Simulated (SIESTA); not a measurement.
## NbC (Niobocarbide) under changes of volume

One of the cells (11.381 Å³/atom); the others are scaled copies at fixed shape and fractional positions:

```xyz
2
Lattice="0.0000 2.2493 2.2493 2.2493 0.0000 2.2493 2.2493 2.2493 0.0000" Properties=species:S:1:pos:R:3 pbc="T T T"
Nb    0.0000    0.0000    0.0000
C     2.2493    2.2493    2.2493
```

| Quantity | Value |
| --- | --- |
| Program | SIESTA 5.4.2 |
| Functional | PBE |
| Potentials or basis | PseudoDojo 0.4 standard (PBE files) |
| Basis | DZP (energy shift 0.003 Ry; two zetas on semicore shells) |
| Grid cutoff | 800 Ry |
| Energy shift | 0.003 Ry |
| k mesh | 10 × 10 × 10 |
| Occupations | fermi-dirac, width 0.05 eV |
| Spin | no spin polarisation |

```csv
volume (Å³/atom),energy over the lowest point (meV/atom),pressure (GPa)
10.488,82.12,30.1
10.711,46.18,21.7
10.934,?,?
11.381,0.00,1.3
11.604,2.11,-4.2
11.827,11.51,-9.1
```

Problem. What does the run at 10.934 Å³/atom give?

Solution. Energy over the lowest point 21.26 meV/atom; pressure 14.3 GPa.

Worked out: A Birch-Murnaghan fit of order 3 (a polynomial in V^(-2/3)) to the other rows has its minimum at 11.43 Å³/atom with B0 = V·E''(V) = 292 GPa and B' = 4.1. It gives 21.19 meV/atom at 10.934 Å³/atom, against the run's 21.26, and -dE/dV = 14.3 GPa, against 14.3.

Energies are extrapolated to zero smearing.

Caveats: the basis of atomic orbitals isn't converged, which shifts pressures, moduli and gaps.

Timing: 6 timed runs behind this (PBE single point; inputs of 2 atoms) took 81 to 93 s of wall time each (median 86 s), on one thread of Arm Neoverse V2. Launch command of the longest: `siesta < NbC.fdf > NbC.out 2>&1`. The hosts were shared with other jobs, which can slow a run.
